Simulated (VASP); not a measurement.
Input of a VASP 6.6.1 run:

Contents of INCAR:

```
ALGO = Fast
EDIFF = 1E-6
ENCUT = 520
GGA = PE
ISIF = 2
ISMEAR = 0
LASPH = True
LCHARG = False
LREAL = False
LWAVE = False
NBANDS = 12
NELM = 100
PREC = Accurate
SIGMA = 0.1
```

KPOINTS

```
k-points
0
Gamma
  15 15 15
```

Contents of POSCAR:

```
AsP
1.0
    1.7907805450      1.0339076297      3.3324614983
   -1.7907805450      1.0339076297      3.3324614983
    0.0000000000     -2.0678152594      3.3324614983
P As
1 1
Direct
    0.7625017789      0.7625017789      0.7625017789
    0.2374982211      0.2374982211      0.2374982211
```

Potentials or basis: VASP PAW PBE potentials, release 64 (P, As).

Command:

```sh
$ cat potpaw_PBE.64/P/POTCAR potpaw_PBE.64/As/POTCAR > POTCAR
$ mpirun -np 1 vasp_std > vasp.out
```

(1) What does it give for the largest force?

(2) What does it give for the band gap on the k mesh?

Results:

(1) 1.033 eV/Å.

(2) none (metal or under the smearing width).

Caveat: forces of over 1 eV/Å show positions far from the minimum, so gaps and moduli don't describe the material at rest.

Run time: the PBE single point behind this (2 atoms in its input) took 2.2 min of wall time on one MPI rank of Intel Xeon Platinum 8259CL (Skylake/Cascade Lake). The host was shared with other jobs, which can slow a run.
